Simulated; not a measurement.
Input, command and steps of a relaxation.

```yaml
crystal:
  lattice:
    - [15.3, 0.0, 0.0]
    - [0.0, 14.8, 0.0]
    - [0.0, 0.0, 6.7257738232]
  atoms:
    - { symbol: In, position: [0.5, 0.5, 0.0] }
    - { symbol: In, position: [0.396386922, 0.3144739415, 0.3333333333] }
    - { symbol: In, position: [0.396386922, 0.6855260585, 0.3333333333] }
    - { symbol: In, position: [0.292773844, 0.5, 0.6666666667] }
    - { symbol: In, position: [0.707226156, 0.5, 0.3333333333] }
    - { symbol: In, position: [0.603613078, 0.3144739415, 0.6666666667] }
    - { symbol: In, position: [0.603613078, 0.6855260585, 0.6666666667] }
    - { symbol: Te, position: [0.292773844, 0.5, 0.1666666667] }
    - { symbol: Te, position: [0.603613078, 0.3144739415, 0.1666666667] }
    - { symbol: Te, position: [0.603613078, 0.6855260585, 0.1666666667] }
    - { symbol: Te, position: [0.5, 0.5, 0.5] }
    - { symbol: Te, position: [0.396386922, 0.3144739415, 0.8333333333] }
    - { symbol: Te, position: [0.396386922, 0.6855260585, 0.8333333333] }
    - { symbol: Te, position: [0.707226156, 0.5, 0.8333333333] }
basis:
  ecutwfc: 420
kpoints:
  mp_grid: { grid: [1, 1, 5] }
hamiltonian:
  xc: pbe
scf:
  occupations: { method: gaussian, width: 0.05 }
output:
  forces: true
  stress: true
  eigenvalues: true
  populations: true
  write_density: true
  write_potential: true
  elf: true
  volumetric_format: npy
relax:
  adjacent_minimum: "off"
  f_tol: 0.02
  max_steps: 45
  cell: { fix: [a, b, alpha, beta, gamma], stress_tol: 0.03 }
```

```bash
dft run input.yaml --threads 4 --pin off --max-ram 9216MiB --backend cpu --events-out ev --progress --plain --runs-dir out
```

Level of theory: DFT PBE, scalar-relativistic, plane waves, PAW.

Of 10 frames 10 are shown, positions in Å and forces in eV/Å; the SCF threshold varies from step to step. Steps run on the plane waves of an earlier cell, with a Pulay correction in the pressure. The basis is chosen afresh for the last frame, the zero of the energies, and can be on the way; energy and pressure step there, also at an unchanged geometry.

```xyz
14
Lattice="15.3000 0.0000 0.0000 0.0000 14.8000 0.0000 0.0000 0.0000 6.7258" Properties=species:S:1:pos:R:3:forces:R:3 pbc="T T T" step=1 free_energy_over_end_meV_per_atom=154.66 pressure_GPa=-0.79
In    7.6500    7.4000    0.0000    0.0000    0.0000    0.0000
In    6.0647    4.6542    2.2419    0.2240    0.3870   -0.0030
In    6.0647   10.1458    2.2419    0.2240   -0.3870   -0.0030
In    4.4794    7.4000    4.4838    0.4470    0.0000    0.0030
In   10.8206    7.4000    2.2419   -0.4470    0.0000   -0.0030
In    9.2353    4.6542    4.4838   -0.2240    0.3870    0.0030
In    9.2353   10.1458    4.4838   -0.2240   -0.3870    0.0030
Te    4.4794    7.4000    1.1210    0.1820    0.0000    0.2950
Te    9.2353    4.6542    1.1210   -0.0930    0.1560    0.2950
Te    9.2353   10.1458    1.1210   -0.0930   -0.1560    0.2950
Te    7.6500    7.4000    3.3629    0.0000    0.0000    0.0000
Te    6.0647    4.6542    5.6048    0.0930    0.1560   -0.2950
Te    6.0647   10.1458    5.6048    0.0930   -0.1560   -0.2950
Te   10.8206    7.4000    5.6048   -0.1820    0.0000   -0.2950
14
Lattice="15.3000 0.0000 0.0000 0.0000 14.8000 0.0000 0.0000 0.0000 6.5491" Properties=species:S:1:pos:R:3:forces:R:3 pbc="T T T" step=2 free_energy_over_end_meV_per_atom=110.06 pressure_GPa=-0.25
In    7.6500    7.4000    0.0000    0.0000    0.0000    0.0000
In    6.1315    4.7700    2.1414    0.1180    0.2050   -0.0120
In    6.1315   10.0300    2.1414    0.1180   -0.2050   -0.0120
In    4.6138    7.4000    4.4075    0.2370    0.0000    0.0120
In   10.6862    7.4000    2.1416   -0.2370    0.0000   -0.0120
In    9.1685    4.7700    4.4077   -0.1180    0.2050    0.0120
In    9.1685   10.0300    4.4077   -0.1180   -0.2050    0.0120
Te    4.5238    7.4000    1.1718   -0.1800    0.0000    0.1820
Te    9.2123    4.6917    1.1723    0.0880   -0.1620    0.1860
Te    9.2123   10.1083    1.1723    0.0880    0.1620    0.1860
Te    7.6500    7.4000    3.2746    0.0000    0.0000    0.0000
Te    6.0877    4.6917    5.3768   -0.0880   -0.1620   -0.1860
Te    6.0877   10.1083    5.3768   -0.0880    0.1620   -0.1860
Te   10.7762    7.4000    5.3773    0.1800    0.0000   -0.1820
14
Lattice="15.3000 0.0000 0.0000 0.0000 14.8000 0.0000 0.0000 0.0000 6.2890" Properties=species:S:1:pos:R:3:forces:R:3 pbc="T T T" step=3 free_energy_over_end_meV_per_atom=55.89 pressure_GPa=0.25
In    7.6500    7.4000    0.0000    0.0000    0.0000    0.0000
In    6.2226    4.9291    1.9882   -0.0850   -0.1530   -0.2000
In    6.2226    9.8709    1.9882   -0.0850    0.1530   -0.2000
In    4.7995    7.4000    4.2999   -0.1760    0.0000    0.2080
In   10.5005    7.4000    1.9891    0.1760    0.0000   -0.2080
In    9.0775    4.9291    4.3008    0.0850   -0.1530    0.2000
In    9.0775    9.8709    4.3008    0.0850    0.1530    0.2000
Te    4.4127    7.4000    1.2284   -0.4260    0.0000    0.0960
Te    9.2661    4.5902    1.2318    0.2150   -0.3630    0.1050
Te    9.2661   10.2098    1.2318    0.2150    0.3630    0.1050
Te    7.6500    7.4000    3.1445    0.0000    0.0000    0.0000
Te    6.0339    4.5902    5.0572   -0.2150   -0.3630   -0.1050
Te    6.0339   10.2098    5.0572   -0.2150    0.3630   -0.1050
Te   10.8873    7.4000    5.0606    0.4260    0.0000   -0.0960
14
Lattice="15.3000 0.0000 0.0000 0.0000 14.8000 0.0000 0.0000 0.0000 6.1106" Properties=species:S:1:pos:R:3:forces:R:3 pbc="T T T" step=4 free_energy_over_end_meV_per_atom=20.53 pressure_GPa=0.18
In    7.6500    7.4000    0.0000    0.0000    0.0000    0.0000
In    6.2386    4.9552    1.8364   -0.1270   -0.2290   -0.2380
In    6.2386    9.8448    1.8364   -0.1270    0.2290   -0.2380
In    4.8297    7.4000    4.2735   -0.2630    0.0000    0.2370
In   10.4703    7.4000    1.8371    0.2630    0.0000   -0.2370
In    9.0614    4.9552    4.2743    0.1270   -0.2290    0.2380
In    9.0614    9.8448    4.2743    0.1270    0.2290    0.2380
Te    4.2534    7.4000    1.2928   -0.1570    0.0000   -0.0600
Te    9.3466    4.4521    1.2984    0.0810   -0.1290   -0.0620
Te    9.3466   10.3479    1.2984    0.0810    0.1290   -0.0620
Te    7.6500    7.4000    3.0553    0.0000    0.0000    0.0000
Te    5.9534    4.4521    4.8123   -0.0810   -0.1290    0.0620
Te    5.9534   10.3479    4.8123   -0.0810    0.1290    0.0620
Te   11.0466    7.4000    4.8179    0.1570    0.0000    0.0600
14
Lattice="15.3000 0.0000 0.0000 0.0000 14.8000 0.0000 0.0000 0.0000 5.9809" Properties=species:S:1:pos:R:3:forces:R:3 pbc="T T T" step=5 free_energy_over_end_meV_per_atom=5.37 pressure_GPa=-0.33
In    7.6500    7.4000    0.0000    0.0000    0.0000    0.0000
In    6.1718    4.8333    1.6794    0.1010    0.1740   -0.0260
In    6.1718    9.9667    1.6794    0.1010   -0.1740   -0.0260
In    4.6878    7.4000    4.3012    0.2010    0.0000    0.0150
In   10.6122    7.4000    1.6797   -0.2010    0.0000   -0.0150
In    9.1282    4.8333    4.3015   -0.1010    0.1740    0.0260
In    9.1282    9.9667    4.3015   -0.1010   -0.1740    0.0260
Te    4.0966    7.4000    1.3312    0.0150    0.0000   -0.1030
Te    9.4292    4.3207    1.3363   -0.0080    0.0080   -0.1130
Te    9.4292   10.4793    1.3363   -0.0080   -0.0080   -0.1130
Te    7.6500    7.4000    2.9905    0.0000    0.0000    0.0000
Te    5.8708    4.3207    4.6446    0.0080    0.0080    0.1130
Te    5.8708   10.4793    4.6446    0.0080   -0.0080    0.1130
Te   11.2034    7.4000    4.6497   -0.0150    0.0000    0.1030
14
Lattice="15.3000 0.0000 0.0000 0.0000 14.8000 0.0000 0.0000 0.0000 5.8001" Properties=species:S:1:pos:R:3:forces:R:3 pbc="T T T" step=6 free_energy_over_end_meV_per_atom=2.38 pressure_GPa=0.05
In    7.6500    7.4000    0.0000    0.0000    0.0000    0.0000
In    6.2039    4.8851    1.5940    0.0300    0.0530    0.0120
In    6.2039    9.9149    1.5940    0.0300   -0.0530    0.0120
In    4.7487    7.4000    4.2062    0.0630    0.0000   -0.0240
In   10.5513    7.4000    1.5938   -0.0630    0.0000    0.0240
In    9.0961    4.8851    4.2061   -0.0300    0.0530   -0.0120
In    9.0961    9.9149    4.2061   -0.0300   -0.0530   -0.0120
Te    4.0310    7.4000    1.3062    0.0250    0.0000   -0.0210
Te    9.4639    4.2619    1.3095   -0.0180    0.0220   -0.0260
Te    9.4639   10.5381    1.3095   -0.0180   -0.0220   -0.0260
Te    7.6500    7.4000    2.9000    0.0000    0.0000    0.0000
Te    5.8361    4.2619    4.4905    0.0180    0.0220    0.0260
Te    5.8361   10.5381    4.4905    0.0180   -0.0220    0.0260
Te   11.2690    7.4000    4.4939   -0.0250    0.0000    0.0210
14
Lattice="15.3000 0.0000 0.0000 0.0000 14.8000 0.0000 0.0000 0.0000 5.8829" Properties=species:S:1:pos:R:3:forces:R:3 pbc="T T T" step=7 free_energy_over_end_meV_per_atom=-0.13 pressure_GPa=0.03
In    7.6500    7.4000    0.0000    0.0000    0.0000    0.0000
In    6.2128    4.9049    1.6485   -0.0360   -0.0640   -0.0340
In    6.2128    9.8951    1.6485   -0.0360    0.0640   -0.0340
In    4.7711    7.4000    4.2313   -0.0720    0.0000    0.0290
In   10.5289    7.4000    1.6516    0.0720    0.0000   -0.0290
In    9.0872    4.9049    4.2344    0.0360   -0.0640    0.0340
In    9.0872    9.8951    4.2344    0.0360    0.0640    0.0340
Te    4.0794    7.4000    1.2986    0.0420    0.0000   -0.0180
Te    9.4360    4.3048    1.3043   -0.0200    0.0340   -0.0240
Te    9.4360   10.4952    1.3043   -0.0200   -0.0340   -0.0240
Te    7.6500    7.4000    2.9414    0.0000    0.0000    0.0000
Te    5.8640    4.3048    4.5786    0.0200    0.0340    0.0240
Te    5.8640   10.4952    4.5786    0.0200   -0.0340    0.0240
Te   11.2206    7.4000    4.5843   -0.0420    0.0000    0.0180
14
Lattice="15.3000 0.0000 0.0000 0.0000 14.8000 0.0000 0.0000 0.0000 5.9010" Properties=species:S:1:pos:R:3:forces:R:3 pbc="T T T" step=8 free_energy_over_end_meV_per_atom=-0.45 pressure_GPa=0.03
In    7.6500    7.4000    0.0000    0.0000    0.0000    0.0000
In    6.2071    4.8926    1.6571   -0.0070   -0.0140   -0.0060
In    6.2071    9.9074    1.6571   -0.0070    0.0140   -0.0060
In    4.7598    7.4000    4.2379   -0.0180    0.0000    0.0070
In   10.5402    7.4000    1.6631    0.0180    0.0000   -0.0070
In    9.0929    4.8926    4.2438    0.0070   -0.0140    0.0060
In    9.0929    9.9074    4.2438    0.0070    0.0140    0.0060
Te    4.1088    7.4000    1.2880   -0.0290    0.0000    0.0100
Te    9.4230    4.3279    1.2946    0.0130   -0.0250    0.0110
Te    9.4230   10.4721    1.2946    0.0130    0.0250    0.0110
Te    7.6500    7.4000    2.9505    0.0000    0.0000    0.0000
Te    5.8770    4.3279    4.6064   -0.0130   -0.0250   -0.0110
Te    5.8770   10.4721    4.6064   -0.0130    0.0250   -0.0110
Te   11.1912    7.4000    4.6129    0.0290    0.0000   -0.0100
14
Lattice="15.3000 0.0000 0.0000 0.0000 14.8000 0.0000 0.0000 0.0000 5.8906" Properties=species:S:1:pos:R:3:forces:R:3 pbc="T T T" step=9 free_energy_over_end_meV_per_atom=-0.58 pressure_GPa=0.01
In    7.6500    7.4000    0.0000    0.0000    0.0000    0.0000
In    6.2252    4.8755    1.6382   -0.0060   -0.0090    0.0030
In    6.2252    9.9245    1.6382   -0.0060    0.0090    0.0030
In    4.7612    7.4000    4.2184   -0.0140    0.0000    0.0080
In   10.5388    7.4000    1.6721    0.0140    0.0000   -0.0080
In    9.0748    4.8755    4.2524    0.0060   -0.0090   -0.0030
In    9.0748    9.9245    4.2524    0.0060    0.0090   -0.0030
Te    4.1072    7.4000    1.2743    0.0100    0.0000   -0.0040
Te    9.4224    4.3027    1.3088    0.0110    0.0020    0.0040
Te    9.4224   10.4973    1.3088    0.0110   -0.0020    0.0040
Te    7.6500    7.4000    2.9453    0.0000    0.0000    0.0000
Te    5.8776    4.3027    4.5818   -0.0110    0.0020   -0.0040
Te    5.8776   10.4973    4.5818   -0.0110   -0.0020   -0.0040
Te   11.1928    7.4000    4.6163   -0.0100    0.0000    0.0040
14
Lattice="15.3000 0.0000 0.0000 0.0000 14.8000 0.0000 0.0000 0.0000 5.8906" Properties=species:S:1:pos:R:3:forces:R:3 pbc="T T T" step=10 free_energy_over_end_meV_per_atom=0.00 pressure_GPa=0.01
In    7.6500    7.4000    0.0000    0.0000    0.0000    0.0000
In    6.2252    4.8755    1.6382   -0.0060   -0.0090    0.0030
In    6.2252    9.9245    1.6382   -0.0060    0.0090    0.0030
In    4.7612    7.4000    4.2184   -0.0140    0.0000    0.0080
In   10.5388    7.4000    1.6721    0.0140    0.0000   -0.0080
In    9.0748    4.8755    4.2524    0.0060   -0.0090   -0.0030
In    9.0748    9.9245    4.2524    0.0060    0.0090   -0.0030
Te    4.1072    7.4000    1.2743    0.0100    0.0000   -0.0040
Te    9.4224    4.3027    1.3088    0.0110    0.0020    0.0040
Te    9.4224   10.4973    1.3088    0.0110   -0.0020    0.0040
Te    7.6500    7.4000    2.9453    0.0000    0.0000    0.0000
Te    5.8776    4.3027    4.5818   -0.0110    0.0020   -0.0040
Te    5.8776   10.4973    4.5818   -0.0110   -0.0020   -0.0040
Te   11.1928    7.4000    4.6163   -0.0100    0.0000    0.0040
```

It took 100 s on 4 threads of Intel(R) Xeon(R) Platinum 8488C (Sapphire Rapids), with other jobs on the host, peak memory 2.9 GiB.